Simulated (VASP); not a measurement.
# ZnSnP2 (I-42d) in VASP: settings compared, part 2 of 2

VASP 6.6.1.

## 3. Band structure, PBEsol, spin-orbit coupling, no magnetisation

INCAR reads:

```
SYSTEM = ZnSnP2
PREC = Accurate
ENCUT = 520
EDIFF = 1E-6
ISMEAR = 0
SIGMA = 0.03
LREAL = .FALSE.
LASPH = .TRUE.
NELM = 80
ALGO = Fast
ISIF = 2
LWAVE = .FALSE.
LCHARG = .FALSE.
LNONCOLLINEAR = .TRUE.
MAGMOM = 0 0 0 0 0 0 0 0 0 0 0 0 0 0 0 0 0 0 0 0 0 0 0 0
LORBIT = 11
LSORBIT = .TRUE.
GGA_COMPAT = .FALSE.
GGA = PS
NBANDS = 92
KPAR = 2
```

KPOINTS reads:

```
Automatic mesh
0
G
  6 6 6
  0 0 0
```

POSCAR reads:

```
ZnSnP2                                  
1.0
   -2.8127219187      2.8127219187      5.6391859935
    2.8127219187     -2.8127219187      5.6391859935
    2.8127219187      2.8127219187     -5.6391859935
  Zn              Sn              P             
     2     2     4
Direct
     0.7500000000000000    0.2500000000000000    0.5000000000000000
     0.0000000000000000    1.0000000000000000    1.0000000000000000
     0.2500000000000000    0.7500000000000000    0.5000000000000000
     0.5000000000000000    0.5000000000000000    0.0000000000000000
     0.3750000000000000    0.3510232148020591    0.4760232148020591
     0.6489767851979410    0.1250000000000000    0.0239767851979410
     0.1010232148020590    0.6250000000000000    0.9760232148020590
     0.8750000000000000    0.8989767851979410    0.5239767851979410
```

KPOINTS_OPT is that of step 2.

Potentials or basis: VASP PAW PBE potentials, release 64 (Zn, Sn_d, P).

On the command line:

```bash
cat potpaw_PBE.64/Zn/POTCAR potpaw_PBE.64/Sn_d/POTCAR potpaw_PBE.64/P/POTCAR > POTCAR
mpirun -np 2 vasp_ncl > vasp.out
```

OUTCAR:

```text
SYSTEM = ZnSnP2
   PREC = Accurate
   ENCUT = 520
   EDIFF = 1E-6
   ISMEAR = 0
   LREAL = .FALSE.
   LASPH = .TRUE.
   NELM = 80
   ISIF = 2
   LNONCOLLINEAR = .TRUE.
   LORBIT = 11
   LSORBIT = .TRUE.
   GGA = PS

 ion  position               nearest neighbor table
   1  0.750  0.250  0.500-   5 2.36   6 2.36   7 2.36   8 2.36
   2  0.000  0.000  0.000-   5 2.36   6 2.36   7 2.36   8 2.36
   3  0.250  0.750  0.500-   6 2.52   5 2.52   8 2.52   7 2.52
   4  0.500  0.500  0.000-   8 2.52   6 2.52   7 2.52   5 2.52
   5  0.375  0.351  0.476-   1 2.36   2 2.36   4 2.52   3 2.52
   6  0.649  0.125  0.024-   1 2.36   2 2.36   4 2.52   3 2.52
   7  0.101  0.625  0.976-   1 2.36   2 2.36   3 2.52   4 2.52
   8  0.875  0.899  0.524-   1 2.36   2 2.36   3 2.52   4 2.52

  LATTYP: Found a body centered tetragonal cell.
 ALAT       =     5.6254438374
 C/A-ratio  =     2.0048857144

  Lattice vectors:

 A1 = (  -2.8127219187,   2.8127219187,   5.6391859935)
 A2 = (   2.8127219187,  -2.8127219187,   5.6391859935)
 A3 = (   2.8127219187,   2.8127219187,  -5.6391859935)

Analysis of symmetry for initial positions (statically):
=====================================================================
 Subroutine PRICEL returns:
 Original cell was already a primitive cell.

 Routine SETGRP: Setting up the symmetry group for a
 body centered tetragonal supercell.

 Subroutine GETGRP returns: Found  8 space group operations
 (whereof  4 operations were pure point group operations)
 out of a pool of 16 trial point group operations.

The static configuration has the point symmetry S_4 .
 The point group associated with its full space group is D_2d.

Analysis of symmetry for dynamics (positions and initial velocities):
=====================================================================
 Subroutine PRICEL returns:
 Original cell was already a primitive cell.

 Routine SETGRP: Setting up the symmetry group for a
 body centered tetragonal supercell.
[... 2322 lines left out ...]
  free  energy   TOTEN  =       -36.2642378228 eV

  energy  without entropy=      -36.2642378228  energy(sigma->0) =      -36.26423782

 Spin-Orbit-Coupling matrix elements

 Ion:    1  E_soc:     -0.0092282
 l=   1
     0.0000000    -0.0004866    -0.0004779
    -0.0004866     0.0000000    -0.0004866
    -0.0004779    -0.0004866     0.0000000
 l=   2
     0.0000000    -0.0002065     0.0000000    -0.0002065    -0.0008437
    -0.0002065     0.0000000    -0.0006387    -0.0002072    -0.0002108
     0.0000000    -0.0006387     0.0000000    -0.0006387     0.0000000
    -0.0002065    -0.0002072    -0.0006387     0.0000000    -0.0002108
    -0.0008437    -0.0002108     0.0000000    -0.0002108     0.0000000
 l=   3
     0.0000000     0.0000000     0.0000000     0.0000000     0.0000000     0.0000000     0.0000000
     0.0000000     0.0000000     0.0000000     0.0000000     0.0000000     0.0000000     0.0000000
     0.0000000     0.0000000     0.0000000     0.0000000     0.0000000     0.0000000     0.0000000
     0.0000000     0.0000000     0.0000000     0.0000000     0.0000000     0.0000000     0.0000000
[... 129 lines left out ...]
 l=   2
     0.0000000     0.0000000     0.0000000     0.0000000     0.0000000
     0.0000000     0.0000000     0.0000000     0.0000000     0.0000000
     0.0000000     0.0000000     0.0000000     0.0000000     0.0000000
     0.0000000     0.0000000     0.0000000     0.0000000     0.0000000
     0.0000000     0.0000000     0.0000000     0.0000000     0.0000000
 l=   3
     0.0000000     0.0000000     0.0000000     0.0000000     0.0000000     0.0000000     0.0000000
     0.0000000     0.0000000     0.0000000     0.0000000     0.0000000     0.0000000     0.0000000
     0.0000000     0.0000000     0.0000000     0.0000000     0.0000000     0.0000000     0.0000000
     0.0000000     0.0000000     0.0000000     0.0000000     0.0000000     0.0000000     0.0000000
     0.0000000     0.0000000     0.0000000     0.0000000     0.0000000     0.0000000     0.0000000
     0.0000000     0.0000000     0.0000000     0.0000000     0.0000000     0.0000000     0.0000000
     0.0000000     0.0000000     0.0000000     0.0000000     0.0000000     0.0000000     0.0000000

 total charge

# of ion       s       p       d       tot
------------------------------------------
    1        0.583   0.557   9.749  10.888
    2        0.583   0.557   9.749  10.888
    3        1.110   1.210  10.052  12.371
    4        1.110   1.210  10.052  12.371
    5        1.036   1.463   0.000   2.500
    6        1.036   1.463   0.000   2.500
    7        1.036   1.463   0.000   2.500
    8        1.036   1.463   0.000   2.500
--------------------------------------------------
tot          7.531   9.386  39.601  56.518

 magnetization (x)

# of ion       s       p       d       tot
------------------------------------------
    1       -0.000   0.000   0.000  -0.000
    2        0.000   0.000   0.000   0.000
    3        0.000  -0.000  -0.000  -0.000
    4        0.000   0.000   0.000   0.000
    5        0.000   0.000   0.000   0.000
    6       -0.000   0.000   0.000  -0.000
    7        0.000   0.000   0.000   0.000
    8       -0.000  -0.000   0.000  -0.000
--------------------------------------------------
tot          0.000  -0.000   0.000  -0.000

 magnetization (y)

# of ion       s       p       d       tot
------------------------------------------
    1       -0.000   0.000   0.000  -0.000
    2        0.000   0.000   0.000   0.000
    3        0.000   0.000   0.000   0.000
    4       -0.000   0.000   0.000   0.000
    5        0.000   0.000   0.000   0.000
    6        0.000   0.000   0.000   0.000
    7       -0.000  -0.000   0.000  -0.000
    8        0.000  -0.000   0.000  -0.000
--------------------------------------------------
tot          0.000   0.000   0.000   0.000

 magnetization (z)

# of ion       s       p       d       tot
------------------------------------------
    1       -0.000  -0.000   0.000  -0.000
    2        0.000   0.000  -0.000   0.000
    3       -0.000   0.000  -0.000  -0.000
    4        0.000  -0.000   0.000   0.000
    5        0.000   0.000   0.000   0.000
    6        0.000  -0.000   0.000  -0.000
    7        0.000   0.000   0.000   0.000
    8       -0.000   0.000   0.000  -0.000
--------------------------------------------------
tot         -0.000   0.000  -0.000   0.000
```

OSZICAR:

```text
N       E                     dE             d eps       ncg     rms          rms(c)
DAV:   1     0.768794468832E+03    0.76879E+03   -0.30904E+04  7808   0.198E+03
DAV:   2     0.113366840141E+03   -0.65543E+03   -0.62944E+03  7544   0.572E+02
DAV:   3    -0.257966918845E+02   -0.13916E+03   -0.13160E+03  8224   0.212E+02
DAV:   4    -0.373127189750E+02   -0.11516E+02   -0.11306E+02  8980   0.628E+01
DAV:   5    -0.377276623844E+02   -0.41494E+00   -0.41284E+00  8956   0.122E+01    0.104E+01
RMM:   6    -0.364081130733E+02    0.13195E+01   -0.44678E+00  8921   0.122E+01    0.738E+00
RMM:   7    -0.362689432572E+02    0.13917E+00   -0.13056E+00  9225   0.606E+00    0.298E+00
RMM:   8    -0.362695057947E+02   -0.56254E-03   -0.38647E-01 10554   0.295E+00    0.132E+00
RMM:   9    -0.362622214987E+02    0.72843E-02   -0.72441E-02 10115   0.175E+00    0.500E-01
RMM:  10    -0.362640144380E+02   -0.17929E-02   -0.26579E-02 12793   0.726E-01    0.279E-01
[... 57 further cycles ...]
DAV:   1     0.343370245928E+05   -0.28741E+05     4360
DAV:   2     0.192842277553E+05   -0.15053E+05     4232
DAV:   3     0.161059292770E+05   -0.31783E+04     4632
DAV:   4     0.158470434457E+05   -0.25889E+03     5060
DAV:   5     0.158377398913E+05   -0.93036E+01     5040
DAV:   6     0.158372769808E+05   -0.46291E+00     5816
DAV:   7     0.158372594395E+05   -0.17541E-01     5804
DAV:   8     0.158372591505E+05   -0.28907E-03     6120
DAV:   9     0.158372591460E+05   -0.45235E-05     3752
DAV:  10     0.158372591456E+05   -0.33487E-06     3204
```

Run time: 1.6 h. Hardware: 2 MPI ranks of Intel Xeon Platinum 8488C (Sapphire Rapids), shared host; peak memory 1.9 GiB.

Results:

| Quantity | Value |
| --- | --- |
| Free energy | -36.2642 eV |
| Pressure | 0.0 GPa |
| Valence electrons inside the program's atomic spheres | Zn 10.89; Sn 12.37; P 2.50 |

Caveat: the PAW data sets were made with another functional, which shifts forces and pressure a little.

## 4. Band structure, r2SCAN

INCAR reads:

```
SYSTEM = ZnSnP2
PREC = Accurate
ENCUT = 520
EDIFF = 1E-6
ISMEAR = 0
SIGMA = 0.03
LREAL = .FALSE.
LASPH = .TRUE.
NELM = 80
ALGO = Normal
ISIF = 2
LWAVE = .FALSE.
LCHARG = .FALSE.
METAGGA = R2SCAN
LMIXTAU = .TRUE.
NBANDS = 46
KPAR = 2
```

KPOINTS reads:

```
Automatic mesh
0
G
  8 8 8
  0 0 0
```

POSCAR is that of step 3.

KPOINTS_OPT is that of step 3.

Potentials or basis: VASP PAW PBE potentials, release 64 (Zn, Sn_d, P).

On the command line:

```bash
cat potpaw_PBE.64/Zn/POTCAR potpaw_PBE.64/Sn_d/POTCAR potpaw_PBE.64/P/POTCAR > POTCAR
mpirun -np 2 vasp_std > vasp.out
```

OUTCAR:

```text
SYSTEM = ZnSnP2
   PREC = Accurate
   ENCUT = 520
   EDIFF = 1E-6
   ISMEAR = 0
   LREAL = .FALSE.
   LASPH = .TRUE.
   NELM = 80
   ISIF = 2
   METAGGA = R2SCAN

 ion  position               nearest neighbor table
   1  0.750  0.250  0.500-   5 2.36   6 2.36   7 2.36   8 2.36
   2  0.000  0.000  0.000-   5 2.36   6 2.36   7 2.36   8 2.36
   3  0.250  0.750  0.500-   6 2.52   5 2.52   8 2.52   7 2.52
   4  0.500  0.500  0.000-   8 2.52   6 2.52   7 2.52   5 2.52
   5  0.375  0.351  0.476-   1 2.36   2 2.36   4 2.52   3 2.52
   6  0.649  0.125  0.024-   1 2.36   2 2.36   4 2.52   3 2.52
   7  0.101  0.625  0.976-   1 2.36   2 2.36   3 2.52   4 2.52
   8  0.875  0.899  0.524-   1 2.36   2 2.36   3 2.52   4 2.52
[... 1393 lines left out ...]
  in kB        7.8193796      7.8193796      8.7346334      0.0000000      0.0000000      0.0000000
  external PRESSURE =       8.1244642 kB  Pullay stress =       0.0000000 kB

 VOLUME and BASIS-vectors are now :
 -----------------------------------------------------------------------------
  energy-cutoff  :      520.00
  volume of cell :      178.46
      direct lattice vectors                 reciprocal lattice vectors
    -2.812721919  2.812721919  5.639185993     0.000000000  0.177763751  0.088665279
     2.812721919 -2.812721919  5.639185993     0.177763751  0.000000000  0.088665279
     2.812721919  2.812721919 -5.639185993     0.177763751  0.177763751  0.000000000

 POSITION                                       TOTAL-FORCE (eV/Angst)
 -----------------------------------------------------------------------------------
     -0.00000      2.81272      2.81959         0.000000     -0.000000     -0.000000
      0.00000      0.00000      0.00000         0.000000     -0.000000      0.000000
      2.81272     -0.00000      2.81959         0.000000     -0.000000      0.000000
      0.00000      0.00000      5.63919         0.000000     -0.000000     -0.000000
      1.27148      1.40636      1.40980         0.122962     -0.000000     -0.000000
     -1.40636      1.54124      4.22939         0.000000     -0.122962      0.000000
      4.21908      1.27148     -1.40980        -0.000000      0.122962     -0.000000
      1.54124      1.40636      7.04898        -0.122962      0.000000      0.000000
 -----------------------------------------------------------------------------------
    total drift:                                0.000079      0.000079     -0.000279

  FREE ENERGIE OF THE ION-ELECTRON SYSTEM (eV)
  ---------------------------------------------------
  free  energy   TOTEN  =      -105.3747459038 eV

  energy  without entropy=     -105.3747459038  energy(sigma->0) =     -105.37474590
```

It took 70 min on 2 MPI ranks of Intel Xeon Platinum 8488C (Sapphire Rapids), shared host; peak memory 0.8 GiB.

Results:

* Free energy: -105.3747 eV
* Pressure: 0.8 GPa
* Largest force: 0.123 eV/Å
* Band gap on the k mesh: 1.30 eV, direct
* Band gap along the path: 1.30 eV, direct

Forces on the atoms (eV/Å):
```
Zn   0.000  0.000  0.000
Zn   0.000  0.000  0.000
Sn   0.000  0.000  0.000
Sn   0.000  0.000  0.000
P    0.123  0.000  0.000
P    0.000 -0.123  0.000
P    0.000  0.123  0.000
P   -0.123  0.000  0.000
```

Levels at the corners of the path, in eV from the valence-band top:
| point | band 34 | band 35 | band 36 | band 37 | band 38 | band 39 |
| --- | --- | --- | --- | --- | --- | --- |
| Γ | -0.01 | 0.00 | 0.00 | 1.30 | 1.60 | 1.84 |
| X | -1.15 | -0.86 | -0.86 | 1.45 | 1.45 | 3.20 |
| X | -1.15 | -0.86 | -0.86 | 1.45 | 1.45 | 3.20 |
| Y | -1.27 | -1.14 | -1.14 | 1.79 | 1.79 | 3.75 |
| Y | -1.27 | -1.14 | -1.14 | 1.79 | 1.79 | 3.75 |
| S | -2.00 | -1.17 | -1.00 | 1.82 | 2.64 | 2.92 |
| S | -2.00 | -1.17 | -1.00 | 1.82 | 2.64 | 2.92 |
| Γ | -0.01 | 0.00 | 0.00 | 1.30 | 1.60 | 1.84 |
| Γ | -0.01 | 0.00 | 0.00 | 1.30 | 1.60 | 1.84 |
| Z | -1.79 | -1.47 | -1.47 | 1.59 | 1.59 | 1.59 |
| Z | -1.79 | -1.47 | -1.47 | 1.59 | 1.59 | 1.59 |
| S1 | -2.00 | -1.17 | -1.00 | 1.82 | 2.64 | 2.92 |
| S1 | -2.00 | -1.17 | -1.00 | 1.82 | 2.64 | 2.92 |
| N | -2.00 | -1.55 | -1.03 | 2.82 | 2.94 | 3.05 |
| N | -2.00 | -1.55 | -1.03 | 2.82 | 2.94 | 3.05 |
| P | -1.15 | -1.12 | -1.12 | 1.97 | 1.97 | 3.11 |
| P | -1.15 | -1.12 | -1.12 | 1.97 | 1.97 | 3.11 |
| Y1 | -1.27 | -1.14 | -1.14 | 1.79 | 1.79 | 3.75 |
| Y1 | -1.27 | -1.14 | -1.14 | 1.79 | 1.79 | 3.75 |
| Z | -1.79 | -1.47 | -1.47 | 1.59 | 1.59 | 1.59 |
| X | -1.15 | -0.86 | -0.86 | 1.45 | 1.45 | 3.20 |
| P | -1.15 | -1.12 | -1.12 | 1.97 | 1.97 | 3.11 |

Caveat: the PAW data sets were made with another functional, which shifts forces and pressure a little; spin-orbit coupling is left out, which moves the levels of the heavy elements.

## 5. Band structure, TB-mBJ

POSCAR is that of step 4.

INCAR.step1 reads:

```
SYSTEM = ZnSnP2
PREC = Accurate
ENCUT = 520
EDIFF = 1E-5
ISMEAR = 0
SIGMA = 0.03
LREAL = .FALSE.
LASPH = .TRUE.
NELM = 80
ALGO = Normal
ISIF = 2
LWAVE = .TRUE.
LCHARG = .FALSE.
NBANDS = 46
KPAR = 2
GGA = PE
```

INCAR.step2 reads:

```
SYSTEM = ZnSnP2
PREC = Accurate
ENCUT = 520
EDIFF = 1E-6
ISMEAR = 0
SIGMA = 0.03
LREAL = .FALSE.
LASPH = .TRUE.
NELM = 80
ALGO = Normal
ISIF = 2
LWAVE = .FALSE.
LCHARG = .FALSE.
METAGGA = MBJ
NBANDS = 46
KPAR = 2
ISTART = 1
```

KPOINTS is that of step 4.

KPOINTS_OPT is that of step 4.

On the command line:

```bash
cat potpaw_PBE.64/Zn/POTCAR potpaw_PBE.64/Sn_d/POTCAR potpaw_PBE.64/P/POTCAR > POTCAR
cp INCAR.step1 INCAR
mpirun -np 2 vasp_std > vasp.out
cp INCAR.step2 INCAR
mpirun -np 2 vasp_std > vasp.out
```

Wall time 38 min (2 MPI ranks of Intel Xeon Platinum 8488C (Sapphire Rapids), shared host); peak memory 0.79 GiB.

It converged, with:

* Band gap on the k mesh: 1.68 eV, direct
* Band gap along the path: 1.68 eV, direct

Levels at the corners of the path, in eV from the valence-band top:
```
point  band 34  band 35  band 36  band 37  band 38  band 39
    Γ    -0.02     0.00     0.00     1.68     2.06     2.21
    X    -1.03    -0.75    -0.75     1.79     1.79     3.57
    X    -1.03    -0.75    -0.75     1.79     1.79     3.57
    Y    -1.12    -1.00    -1.00     2.09     2.09     4.02
    Y    -1.12    -1.00    -1.00     2.09     2.09     4.02
    S    -1.77    -1.04    -0.88     2.20     2.92     3.13
    S    -1.77    -1.04    -0.88     2.20     2.92     3.13
    Γ    -0.02     0.00     0.00     1.68     2.06     2.21
    Γ    -0.02     0.00     0.00     1.68     2.06     2.21
    Z    -1.60    -1.30    -1.30     1.94     1.94     2.05
    Z    -1.60    -1.30    -1.30     1.94     1.94     2.05
   S1    -1.77    -1.04    -0.88     2.20     2.92     3.13
   S1    -1.77    -1.04    -0.88     2.20     2.92     3.13
    N    -1.76    -1.39    -0.89     2.98     3.16     3.34
    N    -1.76    -1.39    -0.89     2.98     3.16     3.34
    P    -1.02    -0.99    -0.99     2.20     2.21     3.49
    P    -1.02    -0.99    -0.99     2.20     2.21     3.49
   Y1    -1.12    -1.00    -1.00     2.09     2.10     4.01
   Y1    -1.12    -1.00    -1.00     2.09     2.10     4.01
    Z    -1.60    -1.30    -1.30     1.94     1.94     2.05
    X    -1.03    -0.75    -0.75     1.79     1.79     3.57
    P    -1.02    -0.99    -0.99     2.20     2.21     3.49
```

Caveat: the PAW data sets were made with another functional, which shifts forces and pressure a little; spin-orbit coupling is left out, which moves the levels of the heavy elements.

## 6. Summary

```csv
level,spin,k mesh,gap on the mesh (eV),pressure (GPa)
PBEsol,off,8 × 8 × 8,0.81,0.0
PBEsol,"SOC, no magnetisation",6 × 6 × 6,-,0.0
r2SCAN,off,8 × 8 × 8,1.30,0.8
TB-mBJ,off,8 × 8 × 8,1.68,-
```

Alike in all rows: task band structure; potentials or basis VASP PAW PBE potentials, release 64 (Zn, Sn_d, P); cell as given; cutoff (eV) 520; smearing gaussian 0.03 eV.

On the cell as given the gap runs from 0.81 eV (PBEsol) to 1.68 eV (TB-mBJ). The pressure there spans 0.0 GPa (PBEsol) to 0.8 GPa (r2SCAN); a positive pressure means that this level wants a larger cell, a negative one a smaller.

Caveats: the PAW data sets were made with another functional, which shifts forces and pressure a little; spin-orbit coupling is left out, which moves the levels of the heavy elements (some runs).

Absolute energies hang on the potentials; compare differences alone.
